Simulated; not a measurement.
## Au: the effect of functional

Au:

```
Au
1.0
    -1.64615    1.64615    1.64615
     1.64615   -1.64615    1.64615
     1.64615    1.64615   -1.64615
Au
1
Cartesian
  0.0000 0.0000 0.0000
```

This isn't the form of Au at room conditions, which is fcc.

The cell isn't the ideal one: volume scaled by 0.98.

Alike in all runs:

| Item | Value |
| --- | --- |
| Program | unnamed code |
| Task | single point |
| Potentials or basis | all-electron LAPW, scalar-relativistic |
| Cutoff | 255 eV (chosen from the basis error) |
| Basis error allowed | 0.001 eV/atom |
| k mesh | 11 × 11 × 11 |
| Occupations | fermi-dirac, width 0.05 eV |
| Spin | no spin polarisation |

```tsv
functional	pressure (GPa)
LDA	?
PBEsol	-6.4
r2SCAN	-1.5
```

Q: What does the run with functional LDA give?

A: Pressure -10.7 GPa.

Wall times: LDA single point, 5.4 s; PBEsol single point, 6.5 s; r2SCAN single point, 8.8 s. They ran on one thread of Arm Neoverse V2. Each time covers all that its run computed. The hosts were shared with other jobs. The program was a development build.
